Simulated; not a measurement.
# Li (P6_3/mmc): a series of runs, part 2 of 2

### Step 3. Relaxation of cell and atoms, PBEsol, target pressure 30 GPa, at which the enthalpy is minimised

The input, input.yaml:

```yaml
crystal:
  lattice:
    - [3.111, 0.0, 0.0]
    - [-1.5555, 2.6942050312, 0.0]
    - [0.0, 0.0, 5.093]
  atoms:
    - { symbol: Li, position: [0.6666666667, 0.3333333333, 0.75] }
    - { symbol: Li, position: [0.3333333333, 0.6666666667, 0.25] }
hamiltonian:
  xc: pbesol
  pseudopotentials: { kind: paw }
kpoints:
  mp_grid: { grid: [10, 10, 5] }
scf:
  occupations: { method: fermi_dirac, width: 0.05 }
output:
  forces: true
  stress: true
  eigenvalues: true
  write_density: true
  write_potential: true
  elf: true
  volumetric_format: npy
relax:
  f_tol: 0.01
  max_steps: 40
  cell: { stress_tol: 0.05, p_target: 30.0 }
```

Potentials or basis: built-in PAW.

The run is started by

```sh
dft run input.yaml --threads 2 --pin off --max-ram 5632MiB --backend cpu --events-out ev --progress --plain --runs-dir out
```

The program printed:

```text
Warning: RAYON_NUM_THREADS=2 ignored (pool sized by the plan → 2); use --threads N
Engine: dft, x86_64-unknown-linux-gnu
Pseudopotentials: kind: paw
Pseudopotential: Li, paw, valence charge 3, recommended cutoff 420 eV (normal), Li.paw
Functional definition: PBEsol
  exchange = pbesol_x
  correlation = pbesol_c
Crystal: 2 atoms, lattice volume = 42.688 Å³
Basis set: ecut = 420 eV, 833 PW (Γ), exchange–correlation on 48×48×72 points (8 copies of the dense FFT grid, shifted against one another)
Bands: 7, of which v1, the nominal top of the filled ones, is band 3 counted from 1 (2 counted from 0)
Symmetry: 24 space group operations
Space group: P63/mmc (ITA 194), of the structure as read, at distance tolerance 3.5e-5 Å
k-points: 42 of 500
Non-local potential: Li, projectors of the file, l = 0: 3, l = 1: 2, l = 2: 1
PAW form: soft (Blöchl's): semilocal exchange-correlation on the pseudo side does not see the compensation charge
[... 104 lines left out ...]
  E_vxc        = -29.108504  (∫ρ·V_xc dr)
  E_paw        = -39.351944  (= ΣΔE_a)
  E_vpaw       = -23.118314  (= ΣTr[D̂ρ^β])
  E_aug_tail   = -0.000008  (compensation charges beyond the density's cutoff)
  E_ewald      = -173.188946
  E_smearing   = -0.003128  (= −TS)
  E_closure    = -0.000000  (closes the sum)
  Σ components = -404.875464   (vs F -404.875464, Δ=0.00e0)
--- Forces (eV/Å), atoms counted from 1 ---
  atom   1  Li     0.00000000     0.00000000     0.00000000
  atom   2  Li    -0.00000000    -0.00000000     0.00000000
  max |Σ_I F_I| component: 9.25e-18 eV/Å
--- Stress (GPa, compression-positive) ---
       30.036246      -0.000000       0.000000
       -0.000000      30.036246       0.000000
        0.000000       0.000000      29.998695
  P = ⅓ Tr σ = 30.0237 GPa (300.237 kbar)
--- Band table (eV; the first three rows and the last of 42) ---
  k-point 0: bands = ["-41.0832", "-40.8605", "-0.0039", "3.5261", "10.1778", "24.3682", "24.3682"]
  k-point 1: bands = ["-41.0621", "-40.8819", "0.1822", "2.8496", "11.5696", "23.9685", "24.6584"]
  k-point 2: bands = ["-41.0066", "-40.9378", "0.7473", "1.6855", "14.8408", "19.1440", "25.4431"]
  k-point 41: bands = ["-40.8081", "-40.7999", "6.0124", "6.8400", "8.4470", "9.6400", "15.2635"]
--- Relaxed structure (7 steps of the walk, 7 accepted, 1 SCFs on fresh bases) ---
  F+E_penalty+E_count = -404.87546352 eV   max|allowed force component| = 6.708e-17 eV/Å   (the final SCF, on the basis selected at the relaxed cell)
  cell:  # Å, volume = 20.1889 Å³
    - [2.4193465033694994, -7.00036289243212e-34, 0.0]
    - [-1.2096732516847497, 2.095215532475041, 0.0]
    - [0.0, 0.0, 3.9827737211369096]
  atoms:
    - { symbol: Li, position: [0.6666666666666666, 0.33333333333333337, 0.7500000000000001] }
    - { symbol: Li, position: [0.33333333333333337, 0.6666666666666667, 0.25000000000000006] }
```

It took 1.9 s on 2 threads of Intel Xeon 6975P-C (Granite Rapids), shared host; peak memory 0.35 GiB.

What came out:

| Item | Value |
| --- | --- |
| Free energy | -404.8755 eV |
| Relaxed volume | 10.09 Å³/atom |
| Relaxed cell | a = 2.419 Å, b = 2.419 Å, c = 3.983 Å, α = 90.00°, β = 90.00°, γ = 120.00° |
| Space group after relaxing (to 0.05 Å) | P6_3/mmc (No. 194) |
| Energy change on relaxing (the enthalpy is what falls) | +560.8 meV/atom |
| Ionic steps | 8 |
| Pressure after relaxing | 30.0 GPa |
| Band gap on the k mesh | none (metal or under the smearing width) |

The path:
```
step  energy change (eV)  largest force (eV/Å)  volume (Å³)
   1              0.0000                0.0000        42.69
   2              0.0102                0.0000        36.77
   3              0.1142                0.0000        31.44
   4              0.3493                0.0000        26.66
   5              0.7727                0.0000        22.38
   6              1.2064                0.0000        19.75
   7              1.1212                0.0000        20.19
   8              1.1217                0.0000        20.19
```

Final structure:
```
Li
1.0
     2.41935    0.00000    0.00000
    -1.20967    2.09522    0.00000
     0.00000    0.00000    3.98277
Li
2
Direct
  0.66667 0.33333 0.75000
  0.33333 0.66667 0.25000
```

Caveat: the volume moved by over 15 %; the plane-wave basis is chosen anew once the cell has moved, so the energies of steps on either side of that aren't comparable.
